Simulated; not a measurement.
The geometry is COD entry 1523563, unchecked; take it as a test cell. The listed cell was then made from it by scaling, straining or moving an atom.

An input for LuPt3: DFT, LDA, PAW with the program's default frozen-core files, scalar-relativistic. The PAW files were made with PBE; their cores are remade for this functional.

Command: `dft run input.yaml --threads 1 --pin off --max-ram 4096MiB --backend cpu --events-out ev --progress --plain --runs-dir out` The run took 12 s on 1 thread of Arm Neoverse V1, on a shared host, peak memory 0.45 GiB.

```yaml
crystal:
  lattice:
    - [3.99997234, 0.0, 0.0]
    - [0.0, 3.99997234, 0.0]
    - [0.0, 0.0, 3.99997234]
  atoms:
    - { symbol: Lu, position: [0.0, 0.0, 0.0] }
    - { symbol: Pt, position: [0.0, 0.5, 0.5] }
    - { symbol: Pt, position: [0.5, 0.0, 0.5] }
    - { symbol: Pt, position: [0.5, 0.5, 0.0] }
kpoints:
  mp_grid: { grid: [8, 8, 8] }
scf:
  occupations: { method: fermi_dirac, width: 0.03 }
hamiltonian:
  xc: lda
  pseudopotentials: { kind: paw }
output:
  forces: true
  stress: true
  eigenvalues: true
  efg: { contact_densities: true }
```

Set-up and iterations as logged by the program (the results part is left out, to be predicted):

```
Engine: dft
Pseudopotentials: kind: paw
Pseudopotential: Lu, paw, valence charge 25, recommended cutoff 420 eV (normal)
Pseudopotential: Pt, paw, valence charge 18, recommended cutoff 420 eV (normal)
Functional definition: SPW92
  exchange = slater_x
  correlation = pw_c
Crystal: 4 atoms, lattice volume = 63.999 Å³
Basis set: ecut = 420 eV, 1237 PW (Γ)
Bands: 48, of which v1, the nominal top of the filled ones, is band 40 counted from 1 (39 counted from 0)
Symmetry: 48 space group operations
Space group: Pm-3m (ITA 221), of the structure as read, at distance tolerance 4.0e-5 Å
k-points: 35 of 512
Non-local potential: Lu, projectors of the file, l = 0: 3, l = 1: 2, l = 2: 2, l = 3: 3
Non-local potential: Pt, projectors of the file, l = 0: 3, l = 1: 2, l = 2: 2, l = 3: 1
PAW form: soft (Blöchl's): semilocal exchange-correlation on the pseudo side does not see the compensation charge
PAW frozen core: Lu, regenerated for the run's functional, and the local potential with it (the file was generated under x = pbe(κ = 0.804, μ = 0.2195149727645171), c = pbe(β = 0.06672455060314922))
PAW frozen core: Pt, regenerated for the run's functional, and the local potential with it (the file was generated under x = pbe(κ = 0.804, μ = 0.2195149727645171), c = pbe(β = 0.06672455060314922))
PAW one-centre angular grid: Lu, 590 points (default); XC on 64 Gauss nodes
PAW one-centre angular grid: Pt, 590 points (default); XC on 64 Gauss nodes
Initial density: superposition of atomic densities (neutral atoms: chi_scale 0, normalization atom), corrected by the library's trained network
Initial wavefunctions: pseudopotential atomic-orbital guess
Functional: x = slater, c = lda
SCF iter   1: F=—  HF=-51232.258978 eV  |F-HF|=—  |Δ(HF+E_count)|=         —  Δρ=8.49e-3  dr2=5.65e-2  ethr=1.77e-3  ⟨swp⟩=6.1  Hψ=7497  notcnv=0  defer=2
SCF iter   2: F=—  HF=-51232.250803 eV  |F-HF|=—  |Δ(HF+E_count)|=   8.18e-3  Δρ=4.50e-3  dr2=1.72e-2  ethr=7.15e-5  ⟨swp⟩=3.0  Hψ=3743  notcnv=0  defer=82
SCF iter   3: F=—  HF=-51232.249887 eV  |F-HF|=—  |Δ(HF+E_count)|=   9.16e-4  Δρ=1.80e-3  dr2=3.24e-3  ethr=2.18e-5  ⟨swp⟩=2.3  Hψ=3077  notcnv=0  defer=82
SCF iter   4: F=—  HF=-51232.247576 eV  |F-HF|=—  |Δ(HF+E_count)|=   2.31e-3  Δρ=9.61e-4  dr2=8.17e-4  ethr=4.10e-6  ⟨swp⟩=3.0  Hψ=3382  notcnv=0  defer=82
SCF iter   5: F=—  HF=-51232.247286 eV  |F-HF|=—  |Δ(HF+E_count)|=   2.90e-4  Δρ=3.85e-4  dr2=9.69e-5  ethr=1.03e-6  ⟨swp⟩=2.0  Hψ=2920  notcnv=0  defer=85
SCF iter   6: F=—  HF=-51232.247280 eV  |F-HF|=—  |Δ(HF+E_count)|=   5.98e-6  Δρ=1.38e-4  dr2=9.94e-6  ethr=1.23e-7  ⟨swp⟩=2.1  Hψ=2927  notcnv=0  defer=85
SCF iter   7: F=—  HF=-51232.247276 eV  |F-HF|=—  |Δ(HF+E_count)|=   3.96e-6  Δρ=2.44e-5  dr2=3.91e-7  ethr=1.26e-8  ⟨swp⟩=2.1  Hψ=2925  notcnv=0  defer=85
SCF iter   8: F=-51232.247276 eV  HF=-51232.247276 eV  |F-HF|=5.80e-9  |Δ(HF+E_count)|=   3.23e-7  Δρ=4.06e-6  dr2=1.26e-8  ethr=1.27e-10  ⟨swp⟩=12.1  Hψ=10427  notcnv=0
```

Spin polarisation is left out, and whether a magnetic state lies lower isn't shown here.

Q: What pressure will this run report?

A: -1.22 GPa (positive in compression).
